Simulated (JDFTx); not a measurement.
Crystal: CaHCl.

```
Ca Cl H
1.0
     3.85100    0.00000    0.00000
     0.00000    3.85100    0.00000
     0.00000    0.00000    6.86100
Ca Cl H
2 2 2
Direct
  0.50000 0.00000 0.85400
  0.00000 0.50000 0.14600
  0.50000 0.00000 0.30500
  0.00000 0.50000 0.69500
  0.50000 0.50000 0.00000
  0.00000 0.00000 0.00000
```

- Program: JDFTx 1.7.0 (patched build)
- Task: relaxation of cell and atoms
- Functional: LDA
- Potentials or basis: PseudoDojo-SR-LDA-0.4.1-standard with smoothed tails
- Cutoff: 1007 eV
- Density cutoff: 8055 eV
- k mesh: 6 × 6 × 3
- Occupations: fermi-dirac, width 0.05 eV
- Spin: no spin polarisation

At the start: pressure -0.7 GPa; volume 16.96 Å³/atom.

Where does the relaxation end?

Over 15 steps the energy falls by 95.1 meV/atom and the volume is 15.24 Å³/atom (-10.1 %); space group P4/nmm (No. 129, to 0.05 Å).

The path:
```csv
step,energy change (eV),largest force (eV/Å),pressure (GPa),volume (Å³)
1,0.0000,1.0562,-0.74,101.75
2,-0.0714,0.8989,-1.01,101.55
3,-0.1931,0.7156,-1.22,100.51
4,-0.3152,0.5697,-1.20,98.93
5,-0.4133,0.4655,-1.06,97.24
6,-0.4845,0.3671,-0.79,95.41
7,-0.5337,0.2574,-0.61,93.89
8,-0.5649,0.1189,-0.04,91.92
9,-0.5701,0.0301,-0.03,91.49
10,-0.5703,0.0045,0.05,91.42
11,-0.5704,0.0018,0.00,91.47
12,-0.5704,0.0023,0.00,91.45
13,-0.5705,0.0024,0.02,91.39
14,-0.5705,0.0010,-0.02,91.45
15,-0.5705,0.0011,0.00,91.43
```

Final structure:
```
CELL_PARAMETERS angstrom
3.72234 0.00000 0.00000
0.00000 3.72234 0.00000
0.00000 0.00000 6.59831
ATOMIC_POSITIONS crystal
Ca 0.50000 0.00000 0.80353
Ca 0.00000 0.50000 0.19647
Cl 0.50000 0.00000 0.35009
Cl 0.00000 0.50000 0.64991
H 0.50000 0.50000 0.00000
H 0.00000 0.00000 0.00000
```

Caveat: the plane waves are those of the starting cell, so after so large a change of volume the result is rough; the volume moved by -10 % from the deposited cell, more than functionals usually miss.

Run time: the LDA cell relaxation behind this (6 atoms in its input) took 23 min (wall time) on 2 threads of Arm Neoverse V2. Command: `jdftx -c 2 -i CaHCl.in -o CaHCl.out`. The host was shared with other jobs.
